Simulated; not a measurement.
# Spin–orbit coupling along a family in space group Fm-3m

All-electron LAPW with PBE. Each compound is solved scalar-relativistically and with spin–orbit coupling at one fixed cell (conventional cell and sites; prototypes and MP cells are computed structures that needn't be known phases). Gaps are the smallest over the k mesh and a high-symmetry path, and those under 0.4 eV may close elsewhere:

RbCl: a = 6.55 Å, b = 6.55 Å, c = 6.55 Å; Rb 4a (0.000 0.000 0.000), Cl 4b (0.500 0.000 0.000); 6×6×6 mesh, smearing 0.03 eV, COD 8103714, reported, may be off
AgCl: a = 5.61 Å, b = 5.61 Å, c = 5.61 Å; Ag 4a (0.000 0.000 0.000), Cl 4b (0.500 0.000 0.000); 12×12×12 mesh, smearing 0.08 eV, rocksalt type, relaxed by us
TlCl: a = 6.53 Å, b = 6.53 Å, c = 6.53 Å; Tl 4a (0.000 0.000 0.000), Cl 4b (0.500 0.000 0.000); 12×12×12 mesh, smearing 0.05 eV, rocksalt type, relaxed by us

| compound | largest Z | P scalar (GPa) | P with spin–orbit coupling less P scalar (GPa) | gap scalar (eV) | gap with spin–orbit coupling (eV) |
| --- | --- | --- | --- | --- | --- |
| RbCl | 37 | 1.2 | 0.00 | 5.05 | 5.01 |
| AgCl | 47 | 0.0 | -0.03 | 0.92 | ? |
| TlCl | 81 | 0.0 | -0.15 | 2.56 | ? |

Q: What belongs in the row "TlCl", column "gap with spin–orbit coupling (eV)"?

A: 2.33.

Q: What belongs in the row "AgCl", column "gap with spin–orbit coupling (eV)"?

A: 0.88.

Run times: 6 timed runs behind this (inputs of 2 atoms) took 4.9 s to 2.3 min of wall time each (median 27 s), on one thread of Arm Neoverse V1 (where recorded). Launch command of the longest: `dft run input.yaml --threads 1 --pin off --max-ram 2048MiB --backend cpu --events-out ev --progress --plain --runs-dir out`. Some hosts were shared with other jobs. The program was a development build.
